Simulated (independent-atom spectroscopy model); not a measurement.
Peak areas are calculated for a homogeneous solid (computed cross sections, dipole angular factors, TPP-2M paths, tabulated binding energies of the elements, no chemical shifts). The TPP-2M gap parameter is set to 0, which shortens the paths if the solid is an insulator. At this photon energy non-dipole terms are ignored and TPP-2M is extrapolated. Listed are full shells bound by more than 14 eV, with kinetic energy above 150 eV and area above 1 % of the strongest (a doublet is listed only if both partners pass the cuts on binding and kinetic energy, and then whole if its stronger partner passes 1 %); Auger lines and the 2s levels of N, O and F are left out, and shallow levels are bands in real solids. Conditions: photon energy 2984.3 eV, 54.7° between source and analyser; density 3.224 g/cm³.

**Question.** Which composition gives this spectrum?

| binding energy (eV) | relative intensity |
| --- | --- |
| 20.1 | 3.2 |
| 21.6 | 1.7 |
| 25.4 | 2.0 |
| 38.9 | 2.4 |
| 44.3 | 2.4 |
| 88.6 | 3.1 |
| 99.2 | 3.2 |
| 99.8 | 1.6 |
| 134.2 | 8.5 |
| 136.0 | 5.9 |
| 149.7 | 11.0 |
| 270.0 | 25.7 |
| 280.3 | 13.7 |
| 346.2 | 10.9 |
| 349.7 | 5.7 |
| 358.7 | 15.0 |
| 438.4 | 16.4 |
| 532.0 | 76.4 |
| 1303.0 | 37.1 |
| 1839.0 | 93.0 |
| 1940.0 | 100.0 |
| 2007.0 | 50.6 |
| 2216.0 | 29.7 |

In this model the signal per atom, relative to the largest, is 1.00 for the peak at 1940.0, 0.164 for the peak at 438.4, 0.371 for the peak at 1303.0, 0.465 for the peak at 1839.0, 0.109 for the peak at 532.0.

A. Sr₂Ca₂MgSi₃O₇
B. SrCaMgSi₂O₇
C. Sr₂Ca₂MgSi₂O₅
D. Sr₂Ca₂MgSi₂O₁₄

**Answer.** B. Assignments: 20.1 Sr 4p3/2, 21.6 Sr 4p1/2, 25.4 Ca 3p, 38.9 Sr 4s, 44.3 Ca 3s, 88.6 Mg 2s, 99.2 Si 2p3/2, 99.8 Si 2p1/2, 134.2 Sr 3d5/2, 136.0 Sr 3d3/2, 149.7 Si 2s, 270.0 Sr 3p3/2, 280.3 Sr 3p1/2, 346.2 Ca 2p3/2, 349.7 Ca 2p1/2, 358.7 Sr 3s, 438.4 Ca 2s, 532.0 O 1s, 1303.0 Mg 1s, 1839.0 Si 1s, 1940.0 Sr 2p3/2, 2007.0 Sr 2p1/2, 2216.0 Sr 2s. Intensity over signal per atom gives Sr 100.0/1.00 ≈ 100, Ca 16.4/0.164 ≈ 100, Mg 37.1/0.371 ≈ 100, Si 93.0/0.465 ≈ 200, O 76.4/0.109 ≈ 700, in the ratio 1 : 1 : 1 : 2 : 7.
